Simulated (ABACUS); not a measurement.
# NbTe2 (P-3m1) in ABACUS: further runs

One crystal, NbTe2, is run at these levels: PBE; tasks: equation of state.

All numbers are computed with ABACUS 3.10.1; they aren't measurements. Logs are shortened: lines on timing, memory, paths and dates and some standing lists are left out, and cuts for length are marked.

## 1. The structure

Symmetry: P-3m1, No. 164, trigonal system. The conventional cell has a = 3.720 Å, b = 3.720 Å, c = 7.148 Å, α = 90.00°, β = 90.00°, γ = 120.00°. Te (site symmetry 3m) is surrounded by 3 Nb at 2.81 Å. Nb (site symmetry -3m) has 6 Te at 2.81 Å as nearest neighbours.

Measurements of this composition are mostly on another form, of space group No. 12.

## 2. Equation of state, PBE, 26.85 Å³/atom (volume scaled by 0.94)

Contents of INPUT:

```
INPUT_PARAMETERS
suffix              NbTe2
calculation         scf
basis_type          lcao
pseudo_dir          ./
orbital_dir         ./
symmetry            1
dft_functional      pbe
ecutwfc             100
pseudo_rcut         10
nspin               1
nbands              28
ks_solver           genelpa
smearing_method     fd
smearing_sigma      0.00367493
scf_thr             1e-07
scf_nmax            100
mixing_type         broyden
mixing_beta         0.7
cal_force           1
cal_stress          1
out_mul             1
```

Contents of STRU:

```
ATOMIC_SPECIES
Te 127.6000 Te.upf
Nb 92.9064 Nb.upf

NUMERICAL_ORBITAL
Te_confined-atom_8au_2s2p2d.orb
Nb_confined-atom_7au_3s2p2d1f.orb

LATTICE_CONSTANT
1.8897261246

LATTICE_VECTORS
3.6445149301 0.0000000000 0.0000000000
-1.8222574650 3.1562425139 0.0000000000
0.0000000000 0.0000000000 7.0023425338

ATOMIC_POSITIONS
Direct

Te
0.0
2
0.3333333333 0.6666666667 0.2543677700 1 1 1
0.6666666667 0.3333333333 0.7456322300 1 1 1

Nb
0.0
1
0.0000000000 0.0000000000 0.0000000000 1 1 1
```

Contents of KPT:

```
K_POINTS
0
Gamma
8 8 4 0 0 0
```

Potentials or basis: PseudoDojo NC SR 0.4.1 PBE standard, DZP LCAO (the cutoffs set its grid).

On the command line:

```console
> OMP_NUM_THREADS=1 mpirun -np 4 abacus > log
```

running log:

```text
ABACUS v3.10.1

               Atomic-orbital Based Ab-initio Computation at UStc

 ------------------------------------------------------------------------------------

 READING GENERAL INFORMATION
                           global_out_dir = OUT.NbTe2/
                           global_in_card = INPUT
                               pseudo_dir = ./
                              orbital_dir = ./
                                    DSIZE = 4
                                    GSIZE = 1

 READING UNITCELL INFORMATION
                                    ntype = 2
                  lattice constant (Bohr) = 1.88973
              lattice constant (Angstrom) = 1

 READING ATOM TYPE 1
                               atom label = Te
                      L=0, number of zeta = 2
                      L=1, number of zeta = 2
                      L=2, number of zeta = 2
             number of atom for this type = 2

 READING ATOM TYPE 2
                               atom label = Nb
                      L=0, number of zeta = 3
                      L=1, number of zeta = 2
                      L=2, number of zeta = 2
                      L=3, number of zeta = 1
             number of atom for this type = 1

                        TOTAL ATOM NUMBER = 3
DIRECT COORDINATES
    atom                   x                   y                   z     mag                  vx                  vy                  vz
taud_Te1            0.3333333333        0.6666666667        0.2543677700  0.0000        0.0000000000        0.0000000000        0.0000000000
taud_Te2            0.6666666667        0.3333333333        0.7456322300  0.0000        0.0000000000        0.0000000000        0.0000000000
taud_Nb1            0.0000000000        0.0000000000        0.0000000000  0.0000        0.0000000000        0.0000000000        0.0000000000

                          Volume (Bohr^3) = 543.563
                             Volume (A^3) = 80.5477

 Lattice vectors: (Cartesian coordinate: in unit of a_0)
             +3.64451                  +0                  +0
             -1.82226            +3.15624                  +0
                   +0                  +0            +7.00234
 Reciprocal vectors: (Cartesian coordinate: in unit of 2 pi/a_0)
            +0.274385           +0.158416                  -0
                   -0           +0.316832                  -0
                   +0                  -0           +0.142809
 The esolver type has been set to : ksdft_lcao

                PAO radial cut off (Bohr) = 10

 Read in pseudopotential file is Te.upf
                     pseudopotential type = NC
          exchange-correlation functional = PBE
                 nonlocal core correction = 1
                        valence electrons = 16
                                     lmax = 2
                           number of zeta = 3
                     number of projectors = 6
                           L of projector = 0
[... 5 lines left out ...]
                PAO radial cut off (Bohr) = 10

 Read in pseudopotential file is Nb.upf
                     pseudopotential type = NC
          exchange-correlation functional = PBE
                 nonlocal core correction = 1
                        valence electrons = 13
                                     lmax = 2
                           number of zeta = 4
                     number of projectors = 6
                           L of projector = 0
                           L of projector = 0
                           L of projector = 1
                           L of projector = 1
                           L of projector = 2
                           L of projector = 2
     initial pseudo atomic orbital number = 28

 SETUP THE ELECTRONS NUMBER
            electron number of element Te = 16
      total electron number of element Te = 32
            electron number of element Nb = 13
      total electron number of element Nb = 13
            AUTOSET number of electrons:  = 45
                           occupied bands = 23
                                   NLOCAL = 62
                                   NBANDS = 28
                                   NBANDS = 28
                                   NLOCAL = 62

%%%%%%%%%%%%%%%%%%%%%%%%%%%%%%%%%%%%%%%%%%%%%%%%%%%%%%%%%%%%%%%%%%%%%%%%%%%%%%%%%%%%%%%%%%%%%%%%%%%%%%%%%%
 Warning: the number of valence electrons in pseudopotential > 6 for Te: [Kr] 4d10 5s2 5p4
 Warning: the number of valence electrons in pseudopotential > 5 for Nb: [Kr] 4d4 5s1
 Pseudopotentials with additional electrons can yield (more) accurate outcomes, but may be less efficient.
 If you're confident that your chosen pseudopotential is appropriate, you can safely ignore this warning.
%%%%%%%%%%%%%%%%%%%%%%%%%%%%%%%%%%%%%%%%%%%%%%%%%%%%%%%%%%%%%%%%%%%%%%%%%%%%%%%%%%%%%%%%%%%%%%%%%%%%%%%%%%

 SETUP THE PLANE WAVE BASIS
[... 84 lines left out ...]
                                    ibrav = 4
[... 16 lines left out ...]
[... 22 lines left out ...]
      29 -0.37500000  0.37500000  0.50000000  0.0234     131
      30  0.50000000  0.50000000  0.50000000  0.0117     132
[... 5 further k points ...]

                               nkstot now = 35
[... K-POINTS DIRECT COORDINATES: 35 rows ...]

           k-point number in this process = 35
       minimum distributed K point number = 35
[... stars of the k points ...]

[... K-POINTS CARTESIAN COORDINATES: 35 rows ...]

[... K-POINTS DIRECT COORDINATES: 35 rows ...]

 SETUP PLANE WAVES FOR WAVE FUNCTIONS
     energy cutoff for wavefunc (unit:Ry) = 100
              fft grid for wave functions = [ 45, 45, 90 ]
                    number of plane waves = 11945
                         number of sticks = 379

 PARALLEL PW FOR WAVE FUNCTIONS
     PROC   COLUMNS(POT)             PW
        1             95           2989
        2             95           2989
        3             94           2980
        4             95           2987
 --------------- sum -------------------
        4            379          11945

 SET NONLOCAL PSEUDOPOTENTIAL PROJECTORS
 SET NONLOCAL PSEUDOPOTENTIAL PROJECTORS
 max number of nonlocal projetors among all species is 6

 -------------------------------------------
 SELF-CONSISTENT
 -------------------------------------------

 SETUP SEARCHING RADIUS FOR PROGRAM TO SEARCH ADJACENT ATOMS
                  longest orb rcut (Bohr) = 8
   longest nonlocal projector rcut (Bohr) = 2.3
                     search radius (Bohr) = 20.6
              searching radius is (Bohr)) = 20.6
         searching radius unit is (Bohr)) = 1.89
                         PeriodicBoundary = 1
                        Radius(unit:lat0) = 10.9
                                   glayer = [ 5, 5, 3 ]
                             glayer_minus = [ 4, 4, 2 ]

Find the coordinate range of the input atom(unit:lat0).
                                  min_tau = [ -21.9, -12.6, -14 ]
                                  max_tau = [ 23.7, 14.7, 19.2 ]
                                BoxNumber = [ 9, 9, 5 ]

 SETUP EXTENDED REAL SPACE GRID FOR GRID INTEGRATION
                          real space grid = [ 45, 45, 90 ]
                 big cell numbers in grid = [ 9, 9, 30 ]
             meshcell numbers in big cell = [ 5, 5, 3 ]
                        extended fft grid = [ 13, 13, 19 ]
                dimension of extened grid = [ 36, 36, 69 ]
                            UnitCellTotal = 75
              Atom number in sub-FFT-grid = 3
    Local orbitals number in sub-FFT-grid = 62
                                ParaV.nnr = 31629
                                 init_chg = atomic

 LCAO ALGORITHM --------------- ION=   1  ELEC=   1--------------------------------

 Density error is 0.0469651623437
----------------------------------------------------------
     Energy           Rydberg                 eV
----------------------------------------------------------
 E_KohnSham     -543.9911336200      -7401.3790787113
 E_Harris       -545.8171641905      -7426.2234991922
 E_Fermi        0.9096458014         12.3763660613
----------------------------------------------------------
[... 91 lines left out ...]
 Density error is 3.1565983458e-08
----------------------------------------------------------
     Energy           Rydberg                 eV
----------------------------------------------------------
 E_KohnSham     -544.0639622308      -7402.3699627959
 E_KS(sigma->0) -544.0633114539      -7402.3611085221
 E_Harris       -544.0639600781      -7402.3699335065
 E_band         -42.6652079353       -580.4899342746
 E_one_elec     -231.9571419293      -3155.9388220326
 E_Hartree      134.7231787996       1833.0028843470
 E_xc           -124.7730805693      -1697.6248527558
 E_Ewald        -322.0556169780      -4381.7914638068
 E_entropy(-TS) -0.0013015538        -0.0177085478
 E_descf        0.0000000000         0.0000000000
 E_exx          0.0000000000         0.0000000000
 E_Fermi        0.8825639044         12.0078979490
----------------------------------------------------------

 charge density convergence is achieved
 final etot is -7402.3699628 eV
 EFERMI = 12.007897949 eV

 STATE ENERGY(eV) AND OCCUPATIONS    NSPIN == 1
 1/35 kpoint (Cartesian) = 0.0000 0.0000 0.0000 (2299 pws)
       1       -43.4195     0.00781250
       2       -24.9248     0.00781250
       3       -24.9248     0.00781250
       4       -24.9206     0.00781250
       5       -24.9206     0.00781250
       6       -24.8855     0.00781250
[... 170 lines left out ...]
      27        15.5989    3.01668e-33
      28        19.0389    3.98515e-63

[... levels at 29 further k points ...]

 correction force for each atom along direction 1 is 2.73495e-15
 correction force for each atom along direction 2 is 2.40657e-14
 correction force for each atom along direction 3 is -5.66005e-15
------------------------------------------------------------------------------------------
 TOTAL-FORCE (eV/Angstrom)
------------------------------------------------------------------------------------------
                       Te1         0.0000000000         0.0000000000         1.1297581037
                       Te2         0.0000000000         0.0000000000        -1.1297581037
                       Nb1         0.0000000000         0.0000000000         0.0000000000
------------------------------------------------------------------------------------------

----------------------------------------------------------------
 TOTAL-STRESS (KBAR)
----------------------------------------------------------------
        65.0495917373        -0.0000000010        -0.0000000000
        -0.0000000010        65.0495917389        -0.0000000000
        -0.0000000000         0.0000000000        80.8930111431
----------------------------------------------------------------
 TOTAL-PRESSURE: 70.330732 KBAR

 --------------------------------------------
 !FINAL_ETOT_IS -7402.3699627959458667 eV
 --------------------------------------------
```

It took 6 s on 4 MPI ranks of INTEL XEON PLATINUM 8581C at 2.30GHz (Emerald Rapids), shared host; peak memory 0.48 GiB.

Results:

| Item | Value |
| --- | --- |
| Free energy | -7402.3700 eV |
| Pressure | 7.0 GPa |
| Largest force | 1.130 eV/Å |
| Band gap on the k mesh | none (metal or under the smearing width) |
| Mulliken charges | Te -0.15; Nb +0.30 e |

Caveat: the atomic orbitals were generated for these runs and aren't a published set; Mulliken charges move with the basis; this functional lacks dispersion, which binds the layers, so the pressure and a relaxed spacing across them are unreliable; the basis of atomic orbitals isn't converged, which shifts pressures, moduli and gaps; forces of over 1 eV/Å show positions far from the minimum, so gaps and moduli don't describe the material at rest.

[end of part 1 of 2]
